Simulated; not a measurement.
FePt$_{3}$: no result

System: FePt$_{3}$, an experimental structure (space group Pm-3m); the cell holds 4 atoms. Source: COD entry 9013737, which need not be the ambient phase.

These are results of DFT, PBE, PAW, plane waves, scalar-relativistic, not measurements.

```yaml
crystal:
  lattice:
    - [3.864, 0.0, 0.0]
    - [0.0, 3.864, 0.0]
    - [0.0, 0.0, 3.864]
  atoms:
    - { symbol: Fe, position: [0.0, 0.0, 0.0], spin: 4.0 }
    - { symbol: Pt, position: [0.0, 0.5, 0.5] }
    - { symbol: Pt, position: [0.5, 0.0, 0.5] }
    - { symbol: Pt, position: [0.5, 0.5, 0.0] }
magnetization:
  spin_polarized: true
hamiltonian:
  xc: pbe
  pseudopotentials: { kind: paw }
basis:
  ecutwfc: 420
kpoints:
  mp_grid: { grid: [7, 7, 7] }
scf:
  occupations: { method: fermi_dirac, width: 0.1 }
  lower_state_search: "off"
  algorithm: density_mixing
  max_iter: 50
  mixing: { algorithm: anderson, ndim: 1, beta: 0.7, preconditioner: none }
output:
  forces: true
  stress: true
```

The starting density is a sum of atomic densities.

With one magnetic atom in the cell its copies can only be parallel; orders in a larger cell may lie lower. Only one magnetic start was run, with no search, so the state need not be the lowest.

The run was started with:
```sh
dft run input.yaml --threads 2 --pin off --max-ram 5120MiB --backend cpu --events-out ev --progress --plain --runs-dir out
```

Wall time and machine: 120 s on 2 threads of Arm Neoverse V1, on a shared host, peak memory 0.34 GiB.

```
SCF iter   1: F=—  HF=-42053.809939 eV  |F-HF|=—  |Δ(HF+E_count)|=         —  Δρ=2.20e-1 (↑6.12e-2 ↓2.20e-1)  dr2=4.87e1  dr2_m=5.93e0  M=2.198 μB ∫|m|=2.306 μB  β_m=0.70  ethr=3.10e-3  ⟨swp⟩=5.5  Hψ=5846  notcnv=0  defer=21
SCF iter   2: F=—  HF=-42191.791441 eV  |F-HF|=—  |Δ(HF+E_count)|=    1.38e2  Δρ=6.35e-1 (↑6.35e-1 ↓2.67e-1)  dr2=5.91e2  dr2_m=2.25e1  M=0.083 μB ∫|m|=0.107 μB  β_m=0.70  ethr=3.10e-3  ⟨swp⟩=7.6  Hψ=5657  notcnv=0  defer=71
SCF iter   3: F=—  HF=-42804.336227 eV  |F-HF|=—  |Δ(HF+E_count)|=    6.13e2  Δρ=1.05e0 (↑7.08e-1 ↓1.05e0)  dr2=2.74e3  dr2_m=2.11e1  M=0.816 μB ∫|m|=0.841 μB  β_m=0.70  ethr=3.10e-3  ⟨swp⟩=11.4  Hψ=13821  notcnv=0  defer=115
SCF iter   4: F=—  HF=-44341.422045 eV  |F-HF|=—  |Δ(HF+E_count)|=    1.54e3  Δρ=1.45e0 (↑1.45e0 ↓1.11e0)  dr2=5.62e3  dr2_m=1.97e1  M=0.041 μB ∫|m|=0.044 μB  β_m=0.70  ethr=3.10e-3  ⟨swp⟩=17.8  Hψ=25048  notcnv=0  defer=68
SCF iter   5: F=—  HF=-45160.008438 eV  |F-HF|=—  |Δ(HF+E_count)|=    8.19e2  Δρ=1.71e0 (↑1.53e0 ↓1.71e0)  dr2=1.02e4  dr2_m=1.29e1  M=5.743 μB ∫|m|=5.756 μB  β_m=0.70  ethr=3.10e-3  ⟨swp⟩=20.8  Hψ=34579  notcnv=0  defer=156
SCF iter   6: F=—  HF=-47306.074218 eV  |F-HF|=—  |Δ(HF+E_count)|=    2.15e3  Δρ=1.64e0 (↑1.64e0 ↓1.44e0)  dr2=8.94e3  dr2_m=9.54e0  M=0.073 μB ∫|m|=0.078 μB  β_m=0.70  ethr=3.10e-3  ⟨swp⟩=20.4  Hψ=34079  notcnv=0  defer=226
SCF iter   7: F=—  HF=-44405.692167 eV  |F-HF|=—  |Δ(HF+E_count)|=    2.90e3  Δρ=1.46e0 (↑1.39e0 ↓1.46e0)  dr2=7.73e3  dr2_m=2.16e0  M=6.000 μB ∫|m|=6.029 μB  β_m=0.70  ethr=3.10e-3  ⟨swp⟩=20.4  Hψ=35340  notcnv=0  defer=169
SCF iter   8: F=—  HF=-46516.568768 eV  |F-HF|=—  |Δ(HF+E_count)|=    2.11e3  Δρ=1.53e0 (↑1.53e0 ↓1.38e0)  dr2=8.03e3  dr2_m=8.21e0  M=0.042 μB ∫|m|=0.047 μB  β_m=0.70  ethr=3.10e-3  ⟨swp⟩=21.4  Hψ=34365  notcnv=0  defer=209
SCF iter   9: F=—  HF=-44583.648304 eV  |F-HF|=—  |Δ(HF+E_count)|=    1.93e3  Δρ=1.49e0 (↑1.47e0 ↓1.49e0)  dr2=8.29e3  dr2_m=3.48e-1  M=6.000 μB ∫|m|=6.196 μB  β_m=0.70  ethr=3.10e-3  ⟨swp⟩=20.0  Hψ=34638  notcnv=0  defer=185
SCF iter  10: F=—  HF=-46689.853119 eV  |F-HF|=—  |Δ(HF+E_count)|=    2.11e3  Δρ=1.55e0 (↑1.55e0 ↓1.40e0)  dr2=8.22e3  dr2_m=9.12e0  M=0.017 μB ∫|m|=0.025 μB  β_m=0.70  ethr=3.10e-3  ⟨swp⟩=20.4  Hψ=33196  notcnv=0  defer=225
[... 30 iterations left out ...]
SCF iter  41: F=—  HF=-44565.939423 eV  |F-HF|=—  |Δ(HF+E_count)|=    2.09e3  Δρ=1.50e0 (↑1.50e0 ↓1.44e0)  dr2=8.18e3  dr2_m=1.75e0  M=3.605 μB ∫|m|=3.608 μB  β_m=0.70  ethr=3.10e-3  ⟨swp⟩=20.6  Hψ=35889  notcnv=0  defer=170
SCF iter  42: F=—  HF=-46654.494929 eV  |F-HF|=—  |Δ(HF+E_count)|=    2.09e3  Δρ=1.50e0 (↑1.50e0 ↓1.44e0)  dr2=8.18e3  dr2_m=1.78e0  M=-0.003 μB ∫|m|=0.013 μB  β_m=0.70  ethr=3.10e-3  ⟨swp⟩=20.6  Hψ=32380  notcnv=0  defer=199
SCF iter  43: F=—  HF=-44566.103554 eV  |F-HF|=—  |Δ(HF+E_count)|=    2.09e3  Δρ=1.50e0 (↑1.50e0 ↓1.44e0)  dr2=8.18e3  dr2_m=1.73e0  M=3.570 μB ∫|m|=3.572 μB  β_m=0.70  ethr=3.10e-3  ⟨swp⟩=19.5  Hψ=34902  notcnv=0  defer=194
SCF iter  44: F=—  HF=-46654.321019 eV  |F-HF|=—  |Δ(HF+E_count)|=    2.09e3  Δρ=1.50e0 (↑1.50e0 ↓1.44e0)  dr2=8.18e3  dr2_m=1.75e0  M=-0.003 μB ∫|m|=0.014 μB  β_m=0.70  ethr=3.10e-3  ⟨swp⟩=19.3  Hψ=32424  notcnv=0  defer=209
SCF iter  45: F=—  HF=-44566.079553 eV  |F-HF|=—  |Δ(HF+E_count)|=    2.09e3  Δρ=1.50e0 (↑1.50e0 ↓1.44e0)  dr2=8.18e3  dr2_m=1.73e0  M=3.554 μB ∫|m|=3.557 μB  β_m=0.70  ethr=3.10e-3  ⟨swp⟩=20.2  Hψ=34481  notcnv=0  defer=186
SCF iter  46: F=—  HF=-46654.500047 eV  |F-HF|=—  |Δ(HF+E_count)|=    2.09e3  Δρ=1.50e0 (↑1.50e0 ↓1.44e0)  dr2=8.18e3  dr2_m=1.73e0  M=-0.002 μB ∫|m|=0.014 μB  β_m=0.70  ethr=3.10e-3  ⟨swp⟩=20.5  Hψ=32956  notcnv=0  defer=202
SCF iter  47: F=—  HF=-44566.131418 eV  |F-HF|=—  |Δ(HF+E_count)|=    2.09e3  Δρ=1.50e0 (↑1.50e0 ↓1.44e0)  dr2=8.18e3  dr2_m=1.72e0  M=3.541 μB ∫|m|=3.543 μB  β_m=0.70  ethr=3.10e-3  ⟨swp⟩=20.0  Hψ=35261  notcnv=0  defer=175
SCF iter  48: F=—  HF=-46654.069860 eV  |F-HF|=—  |Δ(HF+E_count)|=    2.09e3  Δρ=1.50e0 (↑1.50e0 ↓1.44e0)  dr2=8.18e3  dr2_m=1.72e0  M=-0.002 μB ∫|m|=0.013 μB  β_m=0.70  ethr=3.10e-3  ⟨swp⟩=34.7  Hψ=75132  notcnv=0
SCF iter  49: F=—  HF=-44566.948453 eV  |F-HF|=—  |Δ(HF+E_count)|=    2.09e3  Δρ=1.50e0 (↑1.50e0 ↓1.44e0)  dr2=8.18e3  dr2_m=1.71e0  M=3.533 μB ∫|m|=3.536 μB  β_m=0.70  ethr=3.10e-3  ⟨swp⟩=31.8  Hψ=72265  notcnv=0
SCF iter  50: F=—  HF=-46656.487893 eV  |F-HF|=—  |Δ(HF+E_count)|=    2.09e3  Δρ=1.50e0 (↑1.50e0 ↓1.44e0)  dr2=8.18e3  dr2_m=1.72e0  M=-0.002 μB ∫|m|=0.013 μB  β_m=0.70  ethr=3.10e-3  ⟨swp⟩=34.7  Hψ=75728  notcnv=0
did not converge after 50 iterations: dr2 = 8.18e3 (threshold 1.00e-7), under the density mixer `anderson` [...]
```

Problem. What is the cause, and what cures it?

Solution. The run falls into a cycle of 2 steps and the residual stays around 8e+03 eV: the moment flips between about 0.00 and 3.54 μB, as each step overshoots and the next one undoes it. The setting at fault is “linear mixing, β 0.7, no preconditioner”: with the default settings (MSR1 mixing, preconditioner Kerker) the same cell converges in 17 iterations, spin-polarised, site moments Fe1 3.21, Pt2 0.34, Pt3 0.34, Pt4 0.34 μB, total 4.16 μB per cell, no gap on the k-mesh. The step is too long for the response of this metal; Kerker's filter doesn't cure it, so long-wavelength sloshing isn't the whole cause. Changes that cure it: mixing history raised to 8 (17 iterations). No help: Kerker preconditioner added (cycles, last residual 5e+02 eV); β lowered to 0.175 (cycles, last residual 2e+02 eV).
